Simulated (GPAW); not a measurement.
Runs of GPAW 26.7.0 on TiO. Symmetry: P-6m2, No. 187, hexagonal system. The conventional cell has a = 3.031 Å, b = 3.031 Å, c = 3.238 Å, α = 90.00°, β = 90.00°, γ = 120.00°. Around Ti (site symmetry -6m2) lie 6 O at 2.38 Å. O (site symmetry -6m2) is surrounded by 6 Ti at 2.38 Å. 

```csv
level,gap on the mesh (eV),pressure (GPa),relaxed volume (Å³/atom)
PBEsol,none,-0.1,9.47
PBEsol+D3(BJ),none,0.0,(a)
PBEsol+D4,none,-0.1,9.37
PBEsol+D3(BJ)+ATM,none,-0.1,9.27
PBEsol+D3,none,-0.2,(b)
```

Alike in all rows: task relaxation of cell and atoms; potentials or basis PAW data sets generated in the run's folder for this functional, pw; no spin polarisation; cell relaxed; k mesh 9 × 9 × 7; cutoff (eV) 800; smearing fermi-dirac 0.05 eV.

**Question.** Estimate the missing entries.

**Answer.** (a) 9.22; (b) 9.34.

Caveats: the real-space grid changes only in steps as the cell moves; the volume moved by over 15 % at a fixed basis, so the end points are rough; semilocal functionals often make such compounds metallic where correlation or magnetic order opens a gap, which also shifts bond lengths; pairwise dispersion overbinds metals, which lowers pressure and volume (some runs).

A gap of «none» marks a metal or a gap under the smearing width.

Runs at the PBE level aren't shown here.

Time and hardware: 5 timed runs behind this (inputs of 2 atoms) took 78 s to 2.5 min of wall time each (median 87 s), on one thread of Arm Neoverse V2. Among them: PBEsol+D3 cell relaxation, 78 s; PBEsol+D3(BJ) cell relaxation, 82 s; PBEsol cell relaxation, 87 s; PBEsol+D4 cell relaxation, 2.5 min. Each time covers all that its run computed. The hosts were shared, so the times are rough.
